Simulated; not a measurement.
**S on an O site in In2O3**

Computed with a plane-wave PAW code (scalar-relativistic, PAW set soft_2): PBEsol, no spin polarisation, 420 eV cutoff, k-mesh 2×2×2 shifted by half a step.

The relaxed host crystal (Kohn–Sham gap 1.11 eV):

```
In O
1.0
     2.75622    1.59130    4.84570
    -2.75622    1.59130    4.84570
     0.00000   -3.18261    4.84570
In O
4 6
Direct
  0.64255 0.64255 0.64255
  0.85745 0.85745 0.85745
  0.35745 0.35745 0.35745
  0.14255 0.14255 0.14255
  0.04586 0.75000 0.45414
  0.75000 0.45414 0.04586
  0.45414 0.04586 0.75000
  0.95414 0.25000 0.54586
  0.54586 0.95414 0.25000
  0.25000 0.54586 0.95414
```

Supercell of 40 atoms, rows of the matrix [[-1,1,1],[1,-1,1],[1,1,-1]] times the cell vectors; S on an O site at (0.046, 0.750, 0.454) in fractions of the cell above. Atoms are relaxed at the host's cell.

Problem. How does the lattice relax around the defect, and where do the electrons go?

Solution. Distances from the S atom (Å), by shell of the perfect crystal:

```
shell  perfect crystal  relaxed, charge 0
 2 In             2.13               2.34
 2 In             2.26               2.46
  2 O             2.82               2.96
  2 O             2.94               3.02
```

```csv
charge,gap of the cell on the mesh (eV),carriers
0,2.34,none in the bands
```

On this mesh the host's own supercell has a gap of 2.53 eV.

Formation energy of the neutral defect: 3.25 eV, taking atoms from and to the elements' standard states (no corrections for gases), so it belongs to those chemical potentials alone.

Caveats: semilocal functionals make gaps too small, which shifts levels too; small supercell, so energies and levels can be off by tenths of an eV; the atoms kept the symmetry of the start, so a distorted state could lie lower.

Timing: 4 of the runs behind this (inputs of 10 to 40 atoms) needed 2.1 to 43 s of wall time each, on 8 threads of AMD EPYC 7B13 (Zen 3). Among them: PBEsol single point (40 atoms), 2.1 s; PBEsol cell relaxation (10 atoms), 9.2 s; PBEsol relaxation (40 atoms), 43 s. Launch command: `dft run input.yaml --threads 8 --pin off --max-ram 16384MiB --backend cpu --events-out ev --progress --plain --runs-dir out`. This isn't a like-for-like benchmark. The machines were shared with other jobs. The program was a development build.
